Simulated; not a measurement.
# CaGaSiH: response to strain

CaGaSiH is deformed so: equal xx and yy strain of -1 %. What stress and forces result, by LAPW, PAW and all-electron datasets made for the crystal?

Method: DFT PBEsol, scalar-relativistic.

**1. The structure to begin with**

It takes space group P3m1 (No. 156, trigonal). The conventional cell has a = 4.091 Å, b = 4.091 Å, c = 4.763 Å, α = 90.00°, β = 90.00°, γ = 120.00°. Around Ca (site symmetry 3m) lie 3 H at 2.39 Å. Ga (site symmetry 3m) has 1 H at 1.75 Å and 3 Si at 2.43 Å in its first shell of neighbours. Around Si (site symmetry 3m) lie 3 Ga at 2.43 Å. H (site symmetry 3m) is surrounded by 1 Ga at 1.75 Å and 3 Ca at 2.39 Å.

Coordinates:

```
CELL_PARAMETERS angstrom
4.09110 0.00000 0.00000
-2.04555 3.54300 0.00000
0.00000 0.00000 4.76280
ATOMIC_POSITIONS crystal
Ca 0.33333 0.66667 0.00000
Ga 0.00000 0.00000 0.55680
Si 0.66667 0.33333 0.43370
H 0.00000 0.00000 0.92500
```

Atoms are numbered in the order of the input: Ca1, Ga2, Si3, H4.

**2. After the deformation**

Space group P3m1 before, P3m1 after.

**3. Full-potential LAPW**

File input.yaml:

```yaml
crystal:
  lattice:
    - [4.0501904878, 0.0, 0.0]
    - [-2.0250952439, 3.5075678526, 0.0]
    - [0.0, 0.0, 4.7628]
  atoms:
    - { symbol: Ca, position: [0.3333333333, 0.6666666667, 0.0] }
    - { symbol: Ga, position: [0.0, 0.0, 0.5568] }
    - { symbol: Si, position: [0.6666666667, 0.3333333333, 0.4337] }
    - { symbol: H, position: [0.0, 0.0, 0.925] }
kpoints:
  mp_grid: { grid: [8, 8, 6] }
  band_path:
    path:
      - [0.0, 0.0, 0.0]
      - [0.5, 0.0, 0.0]
      - [0.3333333333, 0.3333333333, 0.0]
      - [0.0, 0.0, 0.0]
      - [0.0, 0.0, 0.5]
      - [0.5, 0.0, 0.5]
      - [0.3333333333, 0.3333333333, 0.5]
      - [0.0, 0.0, 0.5]
      - [0.5, 0.0, 0.5]
    npoints: 5
scf:
  occupations: { method: fermi_dirac, width: 0.02 }
hamiltonian:
  xc: pbesol
  pseudopotentials: { kind: all_electron, lapw: { basis_error: 0.001 } }
output:
  forces: true
  stress: true
  eigenvalues: true
```

Launch:

```sh
$ dft run input.yaml --threads 1 --pin off --max-ram 4096MiB --backend cpu --events-out ev --progress --plain --runs-dir out
```

Output, shortened:

```text
[...]
Pseudopotentials: kind: all_electron
Pseudopotential: Ca, LAPW, valence charge 18, Koelling and Harmon's equation, gaussian nucleus
Pseudopotential: Ga, LAPW, valence charge 21, Koelling and Harmon's equation, gaussian nucleus
Pseudopotential: Si, LAPW, valence charge 12, Koelling and Harmon's equation, gaussian nucleus
Pseudopotential: H, LAPW, valence charge 1, Koelling and Harmon's equation, gaussian nucleus
Functional definition: PBEsol
[...]
Crystal: 4 atoms, lattice volume = 67.662 Å³
Basis set: ecut = 356.0531740919434 eV, 1023 PW (Γ), exchange–correlation at level 2
Bands: 32, of which v1, the nominal top of the filled ones, is band 26 counted from 1 (25 counted from 0)
Symmetry: 6 space group operations
Space group: P3m1 (ITA 156), of the structure as read, at distance tolerance 4.1e-5 Å
k-points: 50 of 384 (time reversal used)
[...]
SCF iter   1: F=—  HF=-79247.093004 eV  |F-HF|=—  |Δ(HF+E_count)|=         —  Δρ=3.62e-2  dr2=9.98e-1  ethr=1.92e-3  ⟨swp⟩=2.0  Hψ=10422  notcnv=0
[...]
the basis was enlarged: its passes take 212.7 KiB over the memory plan, 1 of 1 planned eigensolver slots
[...]
SCF iter   9: F=-79246.684103 eV  HF=-79246.684103 eV  |F-HF|=1.79e-9  |Δ(HF+E_count)|=   5.07e-8  Δρ=2.51e-6  dr2=4.81e-9  ethr=1.49e-10  ⟨swp⟩=3.0  Hψ=4640  notcnv=0
[...]
NSCF: frozen V_eff on 41 k-points
SCF converged after 9 iterations
Free energy (F): -79246.684103 eV
[...]
E sigma→0 (E₀):  -79246.684091 eV
Entropy (-TS):   -0.000024 eV (-0.006 meV/atom)
Fermi energy:    9.355694 eV
[...]
--- Forces (eV/Å), atoms counted from 1 ---
  atom   1  Ca     0.00000000     0.00000000    -0.03243199
  atom   2  Ga     0.00000000     0.00000000    -0.00191265
  atom   3  Si    -0.00000000     0.00000000     0.01401932
  atom   4  H      0.00000000    -0.00000000     0.02033086
[...]
--- Stress (GPa, compression-positive) ---
       -0.408627      -0.000000      -0.000000
       -0.000000      -0.408627      -0.000000
       -0.000000      -0.000000      -1.880657
  P = ⅓ Tr σ = -0.8993 GPa (-8.993 kbar)
--- Band table (eV; the first three rows and the last of 50) ---
[...]
```

Run time: 92 s. Hardware: 1 thread of Arm Neoverse V1, shared host; peak memory 0.51 GiB.

Result: pressure -0.90 GPa; gap 0.17 eV, indirect from A to M; largest force 0.032 eV/Å.

**4. PAW on the default files**

File input.yaml:

```yaml
crystal:
  lattice:
    - [4.0501904878, 0.0, 0.0]
    - [-2.0250952439, 3.5075678526, 0.0]
    - [0.0, 0.0, 4.7628]
  atoms:
    - { symbol: Ca, position: [0.3333333333, 0.6666666667, 0.0] }
    - { symbol: Ga, position: [0.0, 0.0, 0.5568] }
    - { symbol: Si, position: [0.6666666667, 0.3333333333, 0.4337] }
    - { symbol: H, position: [0.0, 0.0, 0.925] }
kpoints:
  mp_grid: { grid: [8, 8, 6] }
scf:
  occupations: { method: fermi_dirac, width: 0.02 }
hamiltonian:
  xc: pbesol
  pseudopotentials: { kind: paw }
output:
  forces: true
  stress: true
  eigenvalues: true
  efg: { contact_densities: true }
```

Launch:

```sh
$ dft run input.yaml --threads 1 --pin off --max-ram 4096MiB --backend cpu --events-out ev --progress --plain --runs-dir out
```

Output, shortened:

```text
[...]
Pseudopotentials: kind: paw
Pseudopotential: Ca, paw, valence charge 10, recommended cutoff 420 eV (normal)
Pseudopotential: Ga, paw, valence charge 13, recommended cutoff 420 eV (normal)
Pseudopotential: Si, paw, valence charge 4, recommended cutoff 420 eV (normal)
Pseudopotential: H, paw, valence charge 1, recommended cutoff 420 eV (normal)
[... 1 set-up line as earlier in the session ...]
[...]
Crystal: 4 atoms, lattice volume = 67.662 Å³
Basis set: ecut = 420 eV, 1323 PW (Γ), exchange–correlation on 60×60×64 points (8 copies of the dense FFT grid, shifted against one another)
Bands: 18, of which v1, the nominal top of the filled ones, is band 14 counted from 1 (13 counted from 0)
[... 2 set-up lines as earlier in the session ...]
k-points: 50 of 384 (time reversal used)
[...]
  P = ⅓ Tr σ = -0.8834 GPa (-8.834 kbar)
--- PAW observables at the nuclei: V_zz in 10²¹ V/m², potentials from the cell's mean, atoms counted from 1 ---
  atom   1  Ca V_zz =    +1.514925   η = 0.0000   by run symmetry: allowed
            electrostatic potential = -2214.087799 V   contact ρ = 41137.616606 e/Å³
  atom   2  Ga V_zz =    +6.851700   η = 0.0000   by run symmetry: allowed
            electrostatic potential = -4130.383990 V   contact ρ = 187049.165402 e/Å³
  atom   3  Si V_zz =    -1.664119   η = 0.0000   by run symmetry: allowed
            electrostatic potential = -1360.242882 V   contact ρ = 12762.134727 e/Å³
  atom   4  H  V_zz =    +0.296653   η = 0.0000   by run symmetry: allowed
            electrostatic potential = -42.394414 V   contact ρ = 2.688996 e/Å³
--- Band table (eV; the first three rows and the last of 50) ---
  k-point 0: bands = ["-32.9484", "-14.1175", "-13.9980", "-13.9980", "-6.9904", "-6.9314", "-6.9314", "-6.8739", "-6.8739", "-2.6697", "3.3644", "5.7613", "7.3386", "7.3386", "9.2969", "11.0631", "11.0631", "11.6226"]
[...]
```

It took 9.5 s on 1 thread of Arm Neoverse V1, shared host; peak memory 0.41 GiB.

Result: pressure -0.88 GPa; gap on the k mesh 0.17 eV; largest force 0.034 eV/Å; Vzz Ca1 1.51 (η = 0.00), Ga2 6.85 (η = 0.00), Si3 -1.66 (η = 0.00), H4 0.30 (η = 0.00) (10²¹ V/m²).

**5. Datasets made for this crystal**

input.yaml, as its differences from that of step 4:

```diff
@@ -16,3 +16,3 @@
   xc: pbesol
-  pseudopotentials: { kind: paw }
+  pseudopotentials: { kind: all_electron, datasets: crystal }
 output:
```

Launch:

```sh
$ dft run input.yaml --threads 1 --pin off --max-ram 4096MiB --backend cpu --events-out ev --progress --plain --runs-dir out
```

Output, shortened:

```text
[...]
[... 1 set-up line as earlier in the session ...]
Pseudopotential: Ca, paw, valence charge 10, recommended cutoff 360 eV (normal), Koelling and Harmon's equation, gaussian nucleus
Pseudopotential: Ga, paw, valence charge 13, recommended cutoff 360 eV (normal), Koelling and Harmon's equation, gaussian nucleus
Pseudopotential: Si, paw, valence charge 4, recommended cutoff 360 eV (normal), Koelling and Harmon's equation, gaussian nucleus
Pseudopotential: H, paw, valence charge 1, recommended cutoff 360 eV (normal), Koelling and Harmon's equation, gaussian nucleus
[... 1 set-up line as earlier in the session ...]
[...]
Crystal: 4 atoms, lattice volume = 67.662 Å³
Basis set: ecut = 360 eV, 1035 PW (Γ), exchange–correlation on 54×54×60 points (8 copies of the dense FFT grid, shifted against one another)
Bands: 18, of which v1, the nominal top of the filled ones, is band 14 counted from 1 (13 counted from 0)
[...]
  P = ⅓ Tr σ = -0.8988 GPa (-8.988 kbar)
--- PAW observables at the nuclei: V_zz in 10²¹ V/m², potentials from the cell's mean, atoms counted from 1 ---
  atom   1  Ca V_zz =    +1.512068   η = 0.0000   by run symmetry: allowed
            electrostatic potential = -2212.765194 V   contact ρ = 41181.607877 e/Å³
  atom   2  Ga V_zz =    +6.855866   η = 0.0000   by run symmetry: allowed
            electrostatic potential = -4128.761791 V   contact ρ = 187117.157494 e/Å³
  atom   3  Si V_zz =    -1.721071   η = 0.0000   by run symmetry: allowed
            electrostatic potential = -1358.676268 V   contact ρ = 12771.024437 e/Å³
  atom   4  H  V_zz =    +0.290086   η = 0.0000   by run symmetry: allowed
            electrostatic potential = -42.412111 V   contact ρ = 2.693605 e/Å³
--- Band table (eV; the first three rows and the last of 50) ---
  k-point 0: bands = ["-31.8316", "-12.9959", "-12.8782", "-12.8782", "-5.8584", "-5.8018", "-5.8018", "-5.7433", "-5.7433", "-1.5515", "4.4818", "6.8784", "8.4562", "8.4562", "10.4178", "12.1826"]
[...]
```

Wall time 25 s (1 thread of Arm Neoverse V1, shared host); peak memory 0.76 GiB.

Read from it: pressure -0.90 GPa; gap on the k mesh 0.17 eV; largest force 0.032 eV/Å; Vzz Ca1 1.51 (η = 0.00), Ga2 6.86 (η = 0.00), Si3 -1.72 (η = 0.00), H4 0.29 (η = 0.00) (10²¹ V/m²).

**6. Stress and forces compared**

Stress (GPa, compression positive):

```csv
method,xx,yy,zz,yz,xz,xy
LAPW,-0.41,-0.41,-1.88,0.00,0.00,0.00
PAW,-0.39,-0.39,-1.87,0.00,0.00,0.00
crystal datasets,-0.41,-0.41,-1.88,0.00,0.00,0.00
```

Forces (eV/Å):

```csv
atom,LAPW x,LAPW y,LAPW z,PAW x,PAW y,PAW z,crystal datasets x,crystal datasets y,crystal datasets z
Ca1,0.000,0.000,-0.032,0.000,0.000,-0.034,0.000,0.000,-0.032
Ga2,0.000,0.000,-0.002,0.000,0.000,-0.002,0.000,0.000,-0.002
Si3,0.000,0.000,0.014,0.000,0.000,0.015,0.000,0.000,0.014
H4,0.000,0.000,0.020,0.000,0.000,0.022,0.000,0.000,0.021
```

| method | pressure (GPa) | gap on the k mesh (eV) | largest force (eV/Å) | Vzz Ca1 (10²¹ V/m²) | Vzz Ga2 (10²¹ V/m²) | Vzz Si3 (10²¹ V/m²) | SCF cycles, by the record's count |
| --- | --- | --- | --- | --- | --- | --- | --- |
| LAPW | -0.90 | 0.17 | 0.032 | – | – | – | 9 |
| PAW | -0.88 | 0.17 | 0.034 | 1.51 | 6.85 | -1.66 | 7 |
| crystal datasets | -0.90 | 0.17 | 0.032 | 1.51 | 6.86 | -1.72 | 8 |

**7. Summary of results**

| quantity | value |
| --- | --- |
| pressure | LAPW -0.90, PAW -0.88, crystal datasets -0.90 GPa |
| largest shear or deviatoric stress (LAPW) | 0.98 GPa |

In words: The largest part of the stress beyond the pressure is 0.98 GPa in size, in the zz component; the atoms are carried along and not relaxed. No run of the undeformed cell stands beside it, so pressure and stress hold what the given cell had before the change, as far as its symmetry allows. PAW: stress within 0.02 GPa of LAPW, forces within 2 meV/Å. Crystal datasets: stress within 0.01 GPa of LAPW, forces within 1 meV/Å.
